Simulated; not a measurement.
Crystal: MnI2.

```xyz
3
Lattice="4.1600 0.0000 0.0000 -2.0800 3.6027 0.0000 0.0000 0.0000 6.8200" Properties=species:S:1:pos:R:3 pbc="T T T"
I     2.0800    1.2009    5.1150
I     0.0000    2.4018    1.7050
Mn    0.0000    0.0000    0.0000
```

Base run:

- Program: an electronic-structure code
- Functional: PBEsol
- Potentials or basis: built-in PAW
- Cutoff: 420 eV (not typed: the program's choice for these potentials)
- k mesh: 7 × 7 × 4
- Occupations: fermi-dirac, width 0.05 eV
- Spin: collinear spin, ferromagnetic start
- Starting moments: [0.0, 0.0, 4.0] μB

Its results: band gap on the k mesh 1.12 eV, indirect (least direct gap 1.26 eV); pressure -2.5 GPa; largest force 0.533 eV/Å.

Question: The run is repeated on the same cell with these changes: spin from collinear spin, ferromagnetic start to no spin polarisation. What comes out?

Answer: Band gap on the k mesh none (metal or under the smearing width); pressure -9.6 GPa; largest force 1.848 eV/Å.

Caveats: the cell's inner coordinates are idealised or old, which leaves forces on the atoms; this functional lacks dispersion, which binds the layers, so the pressure and a relaxed spacing across them are unreliable; the PAW data sets come from PBE, with cores solved anew for the run's functional, which leaves a small shift of forces and pressure; odd divisions of the mesh miss points on the zone boundary, where band edges often lie, so the gap on the mesh can be too wide (some runs); spin-orbit coupling is left out, which moves the levels of the heavy elements (some runs); an odd number of electrons without spin polarisation forces a metal (some runs); a magnetic or distorted state may lie lower (some runs).

A k mesh can miss the band edges.

Timing: of two timed runs behind this (PBEsol single point; inputs of 3 atoms), the shorter needed 3.1 s of wall time and the longer 6.4 s, on 2 threads of Arm Neoverse V2. Launch command: `dft run input.yaml --threads 2 --pin off --max-ram 5632MiB --backend cpu --events-out ev --progress --plain --runs-dir out`. The hosts were shared with other jobs. The program was a development build.
